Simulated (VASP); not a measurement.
Input of a VASP 6.6.1 run:

INCAR

```
SYSTEM = InAs
ALGO     = Normal         ! electronic algorithm
EDIFF    = 1E-6           ! SCF threshold, eV
ENCUT    = 520            ! plane-wave cutoff, eV
GGA      = PE             ! functional
ISIF     = 2              ! what is computed and relaxed
ISMEAR   = 0              ! smearing method
LASPH    = .TRUE.         ! aspherical terms in the spheres
LCHARG   = .FALSE.        ! write CHGCAR
LREAL    = .FALSE.        ! projectors in reciprocal space
LWAVE    = .FALSE.        ! write WAVECAR
NBANDS   = 26             ! bands
NELM     = 60             ! most SCF steps
PREC     = Accurate       ! precision mode
SIGMA    = 0.028000000000000004 ! smearing width, eV
```

Contents of KPOINTS:

```
k-points
0
G
  7 7 4
  0 0 0
```

File POSCAR:

```
InAs
1.0
    4.3113997005      0.0000000000      0.0000000000
   -2.1556998503      3.7337816665      0.0000000000
    0.0000000000      0.0000000000      7.0887855800
In As
2 2
Direct
    0.3333333333      0.6666666667      0.0005881400
    0.6666666667      0.3333333333      0.5005881400
    0.3333333333      0.6666666667      0.3749118600
    0.6666666667      0.3333333333      0.8749118600
```

Potentials or basis: VASP PAW PBE potentials, release 64 (In_d, As).

Launch:

```bash
$ cat potpaw_PBE.64/In_d/POTCAR potpaw_PBE.64/As/POTCAR > POTCAR
$ mpirun -np 1 vasp_std > vasp.out
```

Question: Estimate the pressure.

Answer: 2.0 GPa.

Question: Estimate the largest force.

Answer: 0.010 eV/Å.

Question: What does it give for the band gap on the k mesh?

Answer: None (metal or under the smearing width).

Forces on the atoms (eV/Å):
```
In   0.000  0.000  0.010
In   0.000  0.000  0.010
As   0.000  0.000 -0.010
As   0.000  0.000 -0.010
```

Caveat: this crystal is a semiconductor, whose small gap the functional closes, so the metal is an error of the method.

Cost: the PBE single point behind this (4 atoms in its input) took 45 s of wall time on one MPI rank of Intel Xeon Platinum 8488C (Sapphire Rapids). The host was shared with other jobs.
